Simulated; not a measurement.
TePt, 4 atoms in the cell. The typed cell holds 4 atoms: a = 7.043 Å, b = 7.043 Å, c = 7.043 Å, α = 32.68°, β = 32.68°, γ = 32.68°.  The cell isn't the ideal one: atoms moved at random, drawn with an rms of 0.05 Å.

| Property | Result |
| --- | --- |
| Program | unnamed code |
| Task | single point |
| Functional | PBE |
| Potentials or basis | all-electron LAPW, scalar-relativistic |
| Cutoff | 333 eV (chosen from the basis error) |
| Basis error allowed | 0.001 eV/atom |
| k mesh | 8 × 8 × 8 |
| Occupations | fermi-dirac, width 0.05 eV |
| Spin | no spin polarisation |

Potentials or basis: all-electron LAPW, scalar-relativistic.

Run with:

```console
$ dft run input.yaml --threads 2 --pin off --max-ram 6144MiB --backend cpu --events-out ev --progress --plain --runs-dir out
```

Hardware: 2 threads of Arm Neoverse V2 (shared host).

**Question.** Estimate the wall time of this run.

**Answer.** Run time: 10 min on 2 threads of Arm Neoverse V2, on a shared host, peak memory 3 GiB. Counts: scf iterations 8, plane waves 1249, k points 260, bands 80.
